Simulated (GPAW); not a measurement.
Crystal: CdS.

```
Cd S
1.0
     0.00000    2.75324    2.75324
     2.75324    0.00000    2.75324
     2.75324    2.75324    0.00000
Cd S
1 1
Direct
  0.00000 0.00000 0.00000
  0.50000 0.50000 0.50000
```

Measurements of this composition are mostly on another form, of space group No. 186.

```yaml
Program: GPAW 26.7.0
Task: relaxation of cell and atoms
Functional: PBEsol
Potentials_or_basis: PAW data sets generated in the run's folder for this functional
Cutoff: 600 eV
Basis: pw
k_mesh: 6 × 6 × 6
Occupations: fermi-dirac, width 0.05 eV
Spin: no spin polarisation
```

At the start: pressure -4.6 GPa; volume 20.87 Å³/atom.

Q: Where does the relaxation end?

A: Over 4 steps the energy falls by 18.9 meV/atom and the volume is 19.61 Å³/atom (-6.1 %); space group Fm-3m (No. 225, to 0.05 Å).

Step by step:
```
step  energy change (eV)  largest force (eV/Å)  pressure (GPa)  volume (Å³)
   1              0.0000                0.0000           -4.60        41.74
   2             -0.0138                0.0000           -3.77        41.21
   3             -0.0376                0.0000            0.40        39.02
   4             -0.0379                0.0000           -0.03        39.21
```

Final structure:
```
Cd S
1.0
     0.00000    2.69646    2.69646
     2.69646    0.00000    2.69646
     2.69646    2.69646    0.00000
Cd S
1 1
Direct
  0.00000 0.00000 0.00000
  0.50000 0.50000 0.50000
```

Caveat: the real-space grid changes only in steps as the cell moves.

Cost: the PBEsol cell relaxation behind this (2 atoms in its input) needed 43 s of wall time on one thread of Arm Neoverse V1. The host was shared with other jobs, which can slow a run.
